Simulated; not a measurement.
Computed with DFT PBE, scalar-relativistic, plane waves, PAW. Settings: cutoff 420 eV, Γ-centred meshes spaced at most about 0.3 Å⁻¹, and about 0.25 Å⁻¹ or finer for metals (2π included), Gaussian smearing. No spin polarisation.

Temperature and zero-point effects are left out.

Two forms of SiNi were relaxed alike.

A.

```xyz
8
Lattice="5.1541 0.0000 0.0000 0.0000 3.3755 0.0000 0.0000 0.0000 5.6197" Properties=species:S:1:pos:R:3 pbc="T T T"
Si    1.6557    2.5316    0.4725
Si    0.9213    0.8439    3.2824
Si    4.2328    2.5316    2.3374
Si    3.4984    0.8439    5.1472
Ni    0.0424    0.8439    1.0592
Ni    2.5347    2.5316    3.8691
Ni    2.6194    0.8439    1.7506
Ni    5.1117    2.5316    4.5605
```

B.

```xyz
2
Lattice="1.3392 0.7732 3.7190 -1.3392 0.7732 3.7190 0.0000 -1.5463 3.7190" Properties=species:S:1:pos:R:3 pbc="T T T"
Si    0.0000    0.0000    5.5785
Ni    0.0000    0.0000    0.0000
```

Task: Which is lower in energy, and by how much?

Result: A is lower, by 166 meV/atom. A has the MnP type, space group Pnma (No. 62), 12.2 Å³/atom and no gap on its mesh; B has the CuPt (L1_1) type, space group R-3m (No. 166), 11.6 Å³/atom and no gap. Counting Si atoms around Ni (those within 1.25 times the shortest such distance or 1.15 times the sum of covalent radii, 1.27 where that leaves under three), A and B both have Ni 6. The lower one is the more open, so pressure narrows the difference. Origin: A, reached from a measured cell (COD), among other starts; B, invented.

A magnetic state wasn't ruled out in cells without spin, among them Pnma, R-3m. Cells relaxed within their symmetry can be saddle points.
